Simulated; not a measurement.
# AlPO4: Electric field gradients

The cell is a computed structure from the Materials Project (it need not be an observed phase).

Space group F-43m (No. 216); a = 13.7315 Å.

```
site  Wyckoff  site symmetry       x       y       z
 Al1       4a           -43m  0.0000  0.0000  0.0000
 Al2      16e            .3m  0.6360  0.3640  0.3640
  P6      16e            .3m  0.3647  0.8647  0.3647
 P10       4b           -43m  0.5000  0.5000  0.5000
 O11      48h            ..m  0.3869  0.3869  0.7582
 O14      16e            .3m  0.4279  0.9279  0.4279
 O25      16e            .3m  0.5637  0.4363  0.4363
```

One atom of each set is listed; the run and its k-mesh use a cell of 30 atoms with edges of 9.71, 9.71, 9.71 Å.

The numbers come from a DFT calculation (LDA, plane waves and PAW, scalar-relativistic, 420 eV cutoff, Γ-centred 3×3×3 k-points, Fermi–Dirac smearing 0.02 eV).

Conventions: |V_zz| ≥ |V_yy| ≥ |V_xx|, η = (V_xx − V_yy)/V_zz, C_Q = eQV_zz/h.

27Al: I = 5/2, Q = 146.6 mb; ¹⁷O: I = 5/2, Q = -25.58 mb. Nuclear quadrupole moments: year-2017 set (Pyykkö).

Problem. What field gradients does the calculation give at each kind of site?

Solution. 

```
site  atoms                                first shell  V_zz (10²¹ V/m²)     η  C_Q (MHz)
 Al1      1                              4 O at 1.71 Å              0.00     –          0
 Al2      4                         4 O at 1.72–1.74 Å             -0.62  0.00      -2.21
  P6      4                         4 O at 1.50–1.52 Å             -0.65  0.00          –
 P10      1                              4 O at 1.52 Å              0.00     –          –
 O11     12  1 P at 1.52 Å, 1 Al at 1.74 Å, angle 149°             10.28  0.14      -6.36
 O14      4  1 P at 1.50 Å, 1 Al at 1.71 Å, angle 180°             10.76  0.00      -6.65
 O25      4  1 P at 1.52 Å, 1 Al at 1.72 Å, angle 180°             11.03  0.00      -6.82
```

An axis of threefold or higher order runs through Al2, P6, O14 and O25, so V_zz lies along it and η is zero. Al1 and P10 sit on a cubic site, where every gradient vanishes. At O11 V_zz points along the shorter of its two bonds, to P (within 8°).

P has no stable isotope with a ground-state quadrupole moment in the table, so no C_Q is given.

The largest force is 0.3 eV/Å, so the atoms aren't at the calculated equilibrium and relaxing them would move these values.

The run behind this (30 atoms in its input) needed 22 s (wall time) on one thread of Intel Xeon 6975P-C (Granite Rapids). The command was `dft run input.yaml --threads 1 --pin off --max-ram 2560MiB --backend cpu --events-out ev --progress --plain --runs-dir out`. The host was shared, so the time is rough. The program was a development build.
